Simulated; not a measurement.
Ca₅Pb₃ — coordination and 43Ca quadrupole coupling

Cell: a computed structure from the Materials Project (it need not be an observed phase), atoms as given.

```cif
data_Ca5Pb3
_symmetry_space_group_name_H-M 'P6_3/mcm'
_symmetry_Int_Tables_number 193
_cell_length_a 9.4251
_cell_length_b 9.4251
_cell_length_c 6.9277
_cell_angle_alpha 90.000
_cell_angle_beta 90.000
_cell_angle_gamma 120.000
loop_
_atom_site_label
_atom_site_type_symbol
_atom_site_symmetry_multiplicity
_atom_site_Wyckoff_symbol
_atom_site_fract_x
_atom_site_fract_y
_atom_site_fract_z
Ca1 Ca 4 d 0.3333 0.6667 0.0000
Ca5 Ca 6 g 0.7278 0.0000 0.7500
Pb Pb 6 g 0.3846 0.0000 0.7500
```

One atom of each set is listed.

The numbers come from a DFT calculation (PBE, plane waves and PAW, scalar-relativistic, 420 eV cutoff, Γ-centred 4×4×5 k-points, Fermi–Dirac smearing 0.05 eV).

Q(43Ca) = -40.80 mb.

Task: Order the Ca environments from the weakest to the strongest quadrupole coupling.
A. Ca1: 6 Pb at 3.40 Å, 8 Ca at 3.46–3.87 Å
B. Ca5: 3 Pb at 3.23–3.24 Å; also 2 Pb at 3.62 Å

Result: A (0.149 MHz, η = 0.00), B (2.23 MHz, η = 0.04).

An axis of threefold or higher order runs through Ca1, so V_zz lies along it and η is zero.

The run finds no gap above 0.1 eV (a metal, or nearly one), so the gradients can move by 10 % or more with the k-mesh. Without spin–orbit coupling the gradients at and beside Pb can be off by some per cent, at some sites by more.

The run behind this (16 atoms in its input) took 68 s (wall time) on one thread of Arm Neoverse V1. The command was `dft run input.yaml --threads 1 --pin off --max-ram 2560MiB --backend cpu --events-out ev --progress --plain --runs-dir out`. The host was shared with other jobs. The program was a development build.
